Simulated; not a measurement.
ZrO2 (I4_1/amd) from a database of computed structures, relaxed with r2SCAN, was run in a plane-wave code under altered settings. All numbers are computed, without spin polarisation but where a row says otherwise.

```yaml
crystal:
  lattice:
    - [-2.00694, 2.00694, 5.34754]
    - [2.00694, -2.00694, 5.34754]
    - [2.00694, 2.00694, -5.34754]
  atoms:
    - { symbol: Zr, position: [0.00000, 0.00000, 0.00000] }
    - { symbol: Zr, position: [0.75000, 0.25000, 0.50000] }
    - { symbol: O, position: [0.79863, 0.79863, 0.00000] }
    - { symbol: O, position: [0.20137, 0.20137, 0.00000] }
    - { symbol: O, position: [0.95137, 0.45137, 0.50000] }
    - { symbol: O, position: [0.54863, 0.04863, 0.50000] }
```

The base run's other keys:
```yaml
kpoints:
  mp_grid: { grid: [4, 4, 4] }
hamiltonian:
  xc: hse06
scf:
  occupations: { method: fixed }
  n_extra_bands: 5
```

It takes 15 iterations with 1661 plane waves at 420 eV and 13 k points, and leaves a mean stress of -1.87 GPa. The gap over this mesh is 5.547 eV. It ran on 4 threads of Arm Neoverse N1, on a shared host.

Outcomes, with energy and stress as changes against the base:
```
                                     setting    outcome  ΔF (meV/atom)  Δ mean stress (GPa)  gap on the mesh (eV)  iterations  wall time
PBE hybrid, exx coeff 0.15, omega 0.2078 1/Å  converged              –                 +1.8                 4.884          14       34 s
                          scf.mixing.ndim: 2  converged            0.0                  0.0                 5.547          19       35 s
```
A dash marks a value that wasn't obtained or can't be compared. Stress is positive in compression. The base took 35 s.

- PBE hybrid, exx coeff 0.15, omega 0.2078 1/Å. That is 15 % exact exchange, screened with ω = 0.2078 1/Å, against HSE06's 25 % screened at 0.208 1/Å. The mean stress moves by +1.8 GPa and the gap on the mesh by -0.663 eV (to 4.884). Totals of different functionals aren't comparable.

Within 1 meV an atom, 0.1 GPa and 0.005 eV of the base stay: scf.mixing.ndim: 2.

The stress of a hybrid is loosely converged in these runs.

The meshes of the hybrids are coarse, so their gaps aren't converged to the digits shown.
